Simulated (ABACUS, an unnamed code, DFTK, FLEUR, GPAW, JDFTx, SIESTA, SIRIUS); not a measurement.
## ZrS2: programs and potentials compared

```xyz
3
Lattice="3.6914 0.0000 0.0000 -1.8457 3.1968 0.0000 0.0000 0.0000 6.0411" Properties=species:S:1:pos:R:3 pbc="T T T"
Zr    0.0059    0.0047    0.0039
S    -0.0257    2.1361    1.4717
S     1.8419    1.1081    4.5613
```

The cell is a database's computed one, not the measured one.

Atoms were shifted at random by some hundredths of an Å from the given cell, which wasn't relaxed again for these runs.

Alike in all runs: task single point; functional PBEsol; k mesh 8 × 8 × 5; occupations fermi-dirac, width 0.05 eV; no spin polarisation; no spin-orbit coupling. Pressure is positive in compression and, in plane waves, holds the error of the finite cutoff.

```csv
program and potentials,plane-wave cutoff (eV),notes,pressure (GPa),largest force (eV/Å),energy over the undisturbed cell (meV/atom)
"ABACUS, PseudoDojo NC SR 0.4.1 PBEsol standard, plane waves",898,-,-4.34,0.603,10.26
"FLEUR, all-electron, FLAPW",-,-,-,0.607,10.40
"JDFTx, PseudoDojo-SR-PBEsol-0.4.1-standard with smoothed tails",898,-,-4.34,0.604,10.26
"DFTK, PseudoDojo SR PBEsol 0.4.1 standard (PBEsol)",898,-,-4.34,0.604,-
"SIRIUS, PseudoDojo 0.4.1 PBEsol standard (scalar relativistic)",915,-,-4.33,0.604,-
"unnamed code, all-electron LAPW, scalar-relativistic",-,-,-4.36,0.610,-
"GPAW, PAW data sets generated for this functional",600,-,-4.64,0.631,11.00
"SIESTA, files PseudoDojo sr-pbesol-0.4.1-standard, DZP (energy shift 0.003 Ry; two zetas on semicore shells)",-,atomic basis,-3.49,0.360,3.39
```

Force on atom 3 (S), eV/Å:

```
                                                                                      program and potentials       x       y      z
                                                 ABACUS, PseudoDojo NC SR 0.4.1 PBEsol standard, plane waves  -0.050  -0.137  0.585
                                                                                  FLEUR, all-electron, FLAPW  -0.050  -0.137  0.590
                                              JDFTx, PseudoDojo-SR-PBEsol-0.4.1-standard with smoothed tails  -0.050  -0.137  0.586
                                                          DFTK, PseudoDojo SR PBEsol 0.4.1 standard (PBEsol)  -0.050  -0.137  0.586
                                              SIRIUS, PseudoDojo 0.4.1 PBEsol standard (scalar relativistic)  -0.050  -0.137  0.586
                                                             unnamed, all-electron LAPW, scalar-relativistic  -0.050  -0.137  0.592
                                                           GPAW, PAW data sets generated for this functional  -0.051  -0.137  0.614
SIESTA, files PseudoDojo sr-pbesol-0.4.1-standard, DZP (energy shift 0.003 Ry; two zetas on semicore shells)  -0.054  -0.142  0.326
```

The pressure spans -4.64 (GPAW, PAW data sets generated for this functional) to -3.49 GPa (SIESTA, files PseudoDojo sr-pbesol-0.4.1-standard, DZP (energy shift 0.003 Ry; two zetas on semicore shells)), with all-electron results at -4.36. Rows in atomic bases carry the error of their basis and grid, which can be large.

Differences between rows come from potentials, basis sets and numerical settings, since the functional is the same but for its coding. Runs on potential files found faulty are left out.

Time and hardware (inputs of 3 atoms): PBEsol single point in the unnamed code, 51 s on 2 threads. The hosts were shared, and the unnamed code was a development build.
